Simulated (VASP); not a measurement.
# CsH: band structure with PBEsol

The system is CsH.

```
CELL_PARAMETERS angstrom
0.00000 3.18800 3.18800
3.18800 0.00000 3.18800
3.18800 3.18800 0.00000
ATOMIC_POSITIONS crystal
Cs 0.00000 0.00000 0.00000
H 0.50000 0.50000 0.50000
```

```json
{
 "Program": "VASP 6.6.1",
 "Task": "band structure",
 "Functional": "PBEsol",
 "Potentials or basis": "VASP PAW PBE potentials, release 64 (Cs_sv, H)",
 "Cutoff": "520 eV",
 "k mesh": "8 × 8 × 8",
 "Occupations": "gaussian, width 0.02 eV",
 "Spin": "no spin polarisation",
 "Ladder": "free",
 "Further INCAR settings": "ALGO = Fast; EDIFF = 1e-06"
}
```

```yaml
Pressure: -0.5 GPa
Band_gap_on_the_k_mesh: 2.13 eV, direct
Band_gap_along_the_path: 2.13 eV, direct
```

Levels at the corners of the path, in eV from the valence-band top:
```csv
point,band 2,band 3,band 4,band 5,band 6,band 7,band 8,band 9
Γ,-7.90,-7.90,-7.90,-1.79,5.12,5.12,5.12,5.80
X,-8.62,-8.17,-8.17,-1.19,3.04,5.49,7.95,8.22
X,-8.62,-8.17,-8.17,-1.19,3.04,5.49,7.95,8.22
W,-8.41,-8.41,-8.22,-0.75,4.07,4.07,5.11,8.30
W,-8.41,-8.41,-8.22,-0.75,4.07,4.07,5.11,8.30
K,-8.50,-8.38,-8.11,-0.79,3.33,4.73,6.18,6.69
K,-8.50,-8.38,-8.11,-0.79,3.33,4.73,6.18,6.68
Γ,-7.90,-7.90,-7.90,-1.79,5.12,5.12,5.12,5.80
Γ,-7.90,-7.90,-7.90,-1.79,5.12,5.12,5.12,5.80
L,-8.75,-7.99,-7.99,0.00,2.13,4.66,4.66,7.21
L,-8.75,-7.99,-7.99,0.00,2.13,4.66,4.66,7.21
U,-8.50,-8.38,-8.11,-0.79,3.33,4.73,6.18,6.68
U,-8.50,-8.38,-8.11,-0.79,3.33,4.73,6.18,6.68
W,-8.41,-8.41,-8.22,-0.75,4.07,4.07,5.11,8.30
W,-8.41,-8.41,-8.22,-0.75,4.07,4.07,5.11,8.30
L,-8.75,-7.99,-7.99,0.00,2.13,4.66,4.66,7.21
L,-8.75,-7.99,-7.99,0.00,2.13,4.66,4.66,7.21
K,-8.50,-8.38,-8.11,-0.79,3.33,4.73,6.18,6.68
U,-8.50,-8.38,-8.11,-0.79,3.33,4.73,6.18,6.68
X,-8.62,-8.17,-8.17,-1.19,3.04,5.49,7.95,8.24
```

Run time: 53 s on 1 thread of Intel(R) Xeon(R) Platinum 8259CL CPU @ 2.50GHz (Skylake/Cascade Lake), with other jobs on the host, peak memory 0.22 GiB.

Caveat: the PAW data sets were made with another functional, which shifts forces and pressure a little; spin-orbit coupling is left out, which moves the levels of the heavy elements. As with any semilocal functional, this PBEsol gap is likely too small.
